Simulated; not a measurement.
Na2S: the effect of functional

Na2S:

```
CELL_PARAMETERS angstrom
0.00000 3.31658 3.31658
3.31658 0.00000 3.31658
3.31658 3.31658 0.00000
ATOMIC_POSITIONS crystal
S 0.00000 0.00000 0.00000
Na 0.75000 0.75000 0.75000
Na 0.25000 0.25000 0.25000
```

The cell isn't the ideal one: volume scaled by 1.04.

Alike in all runs:

* Program: an electronic-structure code
* Task: single point
* Potentials or basis: all-electron LAPW, scalar-relativistic
* Basis error allowed: 0.002 eV/atom
* k mesh: 7 × 7 × 7
* Occupations: fermi-dirac, width 0.05 eV
* Spin: no spin polarisation

```tsv
functional	cutoff	gap on the mesh (eV)	pressure (GPa)
LDA	140 eV (chosen from the basis error)	2.12	-3.0
PBEsol	139 eV (chosen from the basis error)	2.24	-1.6
r2SCAN	140 eV (chosen from the basis error)	?	?
```

What does the run with functional r2SCAN give?

gap on the mesh 2.90 eV; pressure -1.5 GPa.

Wall time of the runs with 3 atoms in the input: LDA single point, 1.7 s; PBEsol single point, 1.8 s; r2SCAN single point, 2.5 s. They ran on 2 threads of Arm Neoverse V1. This isn't a like-for-like benchmark. The hosts were shared, so the times are rough. The program was a development build.
